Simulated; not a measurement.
**LaCoO3 (R-3c): equation of state**

An exercise on one series of results from a longer session: the logs are not shown, and one member is left open.

Program: an electronic-structure code. Level of theory: DFT PBE+U (U_eff = 3.3 eV on Co 3d), scalar-relativistic, plane waves, PAW. These are calculated values, not measurements.

4 further runs of the same task are left out: 4 that didn't finish.

## The system as given

The structure is trigonal, space group R-3c (No. 167). Conventional cell: a = 5.487 Å, b = 5.487 Å, c = 13.080 Å, α = 90.00°, β = 90.00°, γ = 120.00°. La (site symmetry 32) has 9 O at 2.41 to 2.72 Å as nearest neighbours. Co (site symmetry -3) has 6 O at 1.95 Å as nearest neighbours. Around O (site symmetry 2) lie 2 Co at 1.95 Å and 3 La at 2.41 to 2.71 Å.

Structure file:

```
La Co O
1.0
     4.63880   -2.74384    0.01130
     4.63880    2.74384    0.01130
    -3.02691    0.00000    4.45840
La Co O
2 2 6
Direct
  0.74975 0.25025 0.25000
  0.25025 0.74975 0.75000
  0.00000 0.50000 0.00000
  0.50000 0.00000 0.50000
  0.31086 0.68914 0.25000
  0.68914 0.31086 0.75000
  0.18859 0.25054 0.68870
  0.74946 0.81141 0.81130
  0.81141 0.74946 0.31130
  0.25054 0.18859 0.18870
```

This cell comes from an earlier session at PBE+U (U_eff = 3.3 eV on Co 3d): 11.368 Å³/atom at 0.00 GPa, on a 4×4×4 mesh.

Volume factors to run: 0.980, 1.020, 0.960, 1.040, 1.070, 1.100, 0.945.

Set-up of the first run:

input.yaml reads:

```yaml
crystal:
  lattice:
    - [4.6076687952, -2.7254213253, 0.0112285031]
    - [4.6076687952, 2.7254213253, 0.0112285031]
    - [-3.0065919742, 0.0, 4.4284770491]
  atoms:
    - { symbol: La, position: [0.7497513264, 0.2502486736, 0.25] }
    - { symbol: La, position: [0.2502486736, 0.7497513264, 0.75] }
    - { symbol: Co, position: [0.0, 0.5, 0.0], spin: 0.05 }
    - { symbol: Co, position: [0.5, 0.0, 0.5], spin: 0.05 }
    - { symbol: O, position: [0.3108602901, 0.6891397099, 0.25] }
    - { symbol: O, position: [0.6891397099, 0.3108602901, 0.75] }
    - { symbol: O, position: [0.1885944297, 0.2505427398, 0.6886950427] }
    - { symbol: O, position: [0.7494572602, 0.8114055703, 0.8113049573] }
    - { symbol: O, position: [0.8114055703, 0.7494572602, 0.3113049573] }
    - { symbol: O, position: [0.2505427398, 0.1885944297, 0.1886950427] }
basis:
  ecutwfc: 420
  ecutrho_ratio: 4
kpoints:
  mp_grid: { grid: [4, 4, 4] }
hamiltonian:
  xc: pbe
  hubbard:
    sites:
      - { species: Co, l: d, u_eff: 3.3, starting_ns: start.occupation_matrices }
    ns_hold: { iters: 6 }
scf:
  occupations: { method: gaussian, width: 0.05 }
  lower_state_search: "off"
output:
  forces: true
  stress: true
  eigenvalues: true
  populations: true
magnetization:
  spin_polarized: true
relax:
  f_tol: 0.01
  max_steps: 40
  cell: { stress_tol: 0.1, fix: [volume] }
```

start.occupation_matrices holds the open shells' occupation matrices from the neighbouring geometry.

Launch:

```console
dft run input.yaml --threads 4 --pin off --max-ram 8192MiB --backend cpu --events-out ev --progress --plain --runs-dir out
```

Among the steps run: At 0.980 of the relaxed volume; At 1.020 of the relaxed volume; At 0.960 of the relaxed volume; At 1.040 of the relaxed volume; Volume × 1.070; Scaling the volume by 1.100; At 0.945 of the relaxed volume.

One of the session's tables, all rows but one given; the rest of the session is left out.

```
volume (Å³/atom)  energy (meV/atom)  pressure (GPa)  gap (eV)
          10.743              20.04           10.84      0.94
          10.913              10.22            7.55      0.96
          11.141               2.41            3.55      0.98
          11.368               0.00            0.00      1.02
          11.596               2.26           -3.20      1.05
          11.823               8.93           -6.04      1.08
          12.164                  ?               ?         ?
          12.505              49.92          -12.83      1.09
```

Estimate the missing values for volume (Å³/atom) = 12.164.

Worked estimate for «energy (meV/atom)». A straight line through the neighbours (11.823, 8.93) and (12.505, 49.92) gives 8.93 + (49.92 − 8.93) × (12.164 − 11.823) / (12.505 − 11.823) = 29.42; a parabola fitted to 3 rows on both sides gives 25.50.

**Answer.** energy (meV/atom): 25.75; pressure (GPa): -9.72; gap (eV): 1.09. In «energy (meV/atom)» the line misses by +3.67 and the parabola by -0.25.

volume (Å³/atom), energy (meV/atom) and a bar:
```
    10.74       20.0 ############
    10.91       10.2 ######
    11.14        2.4 #
    11.37        0.0 
    11.60        2.3 #
    11.82        8.9 #####
    12.16       25.7 ###############
    12.51       49.9 ##############################
```

Caveats from the session: Warnings in the runs' records: seeded moment not kept, stability check not made.

Cost: 8 of the runs behind this (inputs of 10 atoms) took 42 s to 2.1 min of wall time each (median 80 s), on 4 threads of Intel Xeon Platinum 8259CL (Skylake/Cascade Lake). The hosts were shared with other jobs. The program was a development build.
